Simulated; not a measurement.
**LuBO$_{3}$: settings compared**

The input file (plane waves):

```yaml
crystal:
  lattice:
    - [2.44852104, 1.41364941, 5.3839268]
    - [-2.44852104, 1.41364941, 5.3839268]
    - [0.0, -2.82730878, 5.3839268]
  atoms:
    - { symbol: Lu, position: [0.0, 0.0, 0.0] }
    - { symbol: Lu, position: [0.5, 0.5, 0.5] }
    - { symbol: O, position: [0.9713, 0.5287, 0.25] }
    - { symbol: O, position: [0.25, 0.9713, 0.5287] }
    - { symbol: O, position: [0.5287, 0.25, 0.9713] }
    - { symbol: O, position: [0.0287, 0.4713, 0.75] }
    - { symbol: O, position: [0.75, 0.0287, 0.4713] }
    - { symbol: O, position: [0.4713, 0.75, 0.0287] }
    - { symbol: B, position: [0.25, 0.25, 0.25] }
    - { symbol: B, position: [0.75, 0.75, 0.75] }
  symmetry: { tolerance: 0.0003 }
kpoints:
  mp_grid: { grid: [5, 5, 5], shift: [0, 0, 0] }
magnetization:
  spin_polarized: false
scf:
  occupations: { method: cold, width: 0.2769 }
hamiltonian:
  pseudopotentials: { kind: paw }
  xc: pbe
basis:
  ecutwfc: 420
output:
  forces: true
  stress: true
  eigenvalues: true
  write_density: true
  write_potential: true
  elf: true
  volumetric_format: npy
```

The command:

```bash
dft run input.yaml --threads 1 --pin off --max-ram 2560MiB --backend cpu --events-out ev --progress --plain --runs-dir out
```

Origin of the cell: a database entry, scaled a little.

Output of this run (shortened):

```
SCF iter   1: F=—  HF=-33196.909543 eV  Δρ=1.62e-3  dr2=6.04e-4
SCF iter   2: F=—  HF=-33196.905491 eV  S|Δr|=    0.00e0  Δρ=7.76e-4  dr2=1.28e-4  defer=3
SCF iter   3: F=—  HF=-33196.905842 eV  S|Δr|=    0.00e0  Δρ=4.18e-4  dr2=4.14e-5  defer=3
SCF iter   4: F=—  HF=-33196.905964 eV  S|Δr|=    0.00e0  Δρ=1.09e-4  dr2=8.34e-6  defer=3
SCF iter   5: F=—  HF=-33196.905951 eV  S|Δr|=    0.00e0  Δρ=2.71e-5  dr2=4.93e-7  defer=3
SCF iter   6: F=—  HF=-33196.905952 eV  S|Δr|=    0.00e0  Δρ=2.01e-5  dr2=2.20e-7
SCF iter   7: F=-33196.905952 eV  HF=-33196.905952 eV  S|Δr|=    0.00e0  Δρ=8.25e-6  dr2=2.39e-8
SCF 1 converged in 7 iterations: F = -33196.905952 eV  dr2 = 2.39e-8
SCF converged after 7 iterations
Stability not checked: this state was not tested for a lower state beside it, because cold or Methfessel-Paxton smearing, or corrected tetrahedra, fill the levels in a way that the test cannot read (fill_not_monotonic; […]
Free energy (F): -33196.905952 eV
Harris-Foulkes:  -33196.905952 eV  (|F-HF|=7.33e-9)
Internal energy: -33196.905952 eV  (E = F + TS)
E sigma→0 (E₀):  -33196.905952 eV
Fermi energy:    11.795008 eV
--- Per-component energies (eV) ---
  E_band       = -55.131704
  E_kinetic    = 2001.640230
  E_local      = -16224.544082  (includes V_loc(G=0)·N_el)
  E_nonlocal   = 1468.197378
  E_hartree    = 6690.039163
  E_xc         = -946.956901
  E_vxc        = -1162.335097  (∫ρ·V_xc dr)
  E_paw        = -15858.392380  (= ΣΔE_a)
  E_vpaw       = 481.827633  (= ΣTr[D̂ρ^β])
  E_aug_tail   = 0.015050  (compensation charges beyond the density's cutoff)
  E_ewald      = -10326.904410
  E_smearing   = 0.000000  (= −TS)
  Σ components = -33196.905952   (vs F -33196.905952, Δ=0.00e0)
--- Forces (eV/Å), atoms counted from 1 ---
  atom   1  Lu    -0.000000     0.000000    -0.000000
  atom   2  Lu    -0.000000     0.000000    -0.000000
[… 3 lines left out …]
  atom   6  O      0.812680    -0.000000    -0.000000
  atom   7  O     -0.406340     0.703801     0.000000
  atom   8  O     -0.406340    -0.703801    -0.000000
  atom   9  B     -0.000000     0.000000     0.000000
  atom  10  B      0.000000    -0.000000    -0.000000
  max |Σ_I F_I| component: 1.11e-16 eV/Å
--- Stress (GPa, compression-positive) ---
        9.236685      -0.000000      -0.000000
       -0.000000       9.236685       0.000002
       -0.000000       0.000002       3.877315
  P = ⅓ Tr σ = 7.4502 GPa (74.502 kbar)
```

The same input was run again with these changes:

1. `kpoints.mp_grid.grid` [5, 5, 5] → [6, 6, 6]; `scf.convergence.dr2_threshold` default → 1.0e-09
2. `magnetization` { spin_polarized: false } → { spin_polarized: true } (starts: random); `kpoints.mp_grid.grid` [5, 5, 5] → [4, 4, 4]; typed moments: Lu1 1, Lu2 2, O3 1, O4 -1, O5 -4, O6 4, O7 2, O8 -0.5, B9 4, B10 1
3. `basis.xc_grid` default → 4; `scf.algorithm` default → direct_min
4. `scf.lower_state_search` default → light; `scf.mixing.algorithm` default → msr1; `scf.mixing.beta` default → 0.5

```tsv
run	end	SCF iterations	P (GPa)	max force component (eV/Å)	gap on mesh (eV)	moment (μB)	ΔE(σ→0) (meV/atom)
base	converged	7	7.45	0.813	5.25	–	0
1	converged	8	7.45	0.813	5.15	–	-0.02
2	converged	13	7.45	0.813	5.15	0.00	-0.05
3	converged	7	7.45	0.813	5.25	–	-0.01
4	converged	7	7.45	0.813	5.25	–	0.00
```

Energies are compared only where functional, datasets, charge and starting cell are the same.

Caveats of the base run: no spin-orbit coupling, though heavy elements are present; wide smearing.

Run 2: a starting moment was lost; typed moments were cut to what the open shells hold.

Time of the base run: 12 s on 1 thread of Arm Neoverse V2, on a shared host, peak memory 0.44 GiB, from the program's own first density.
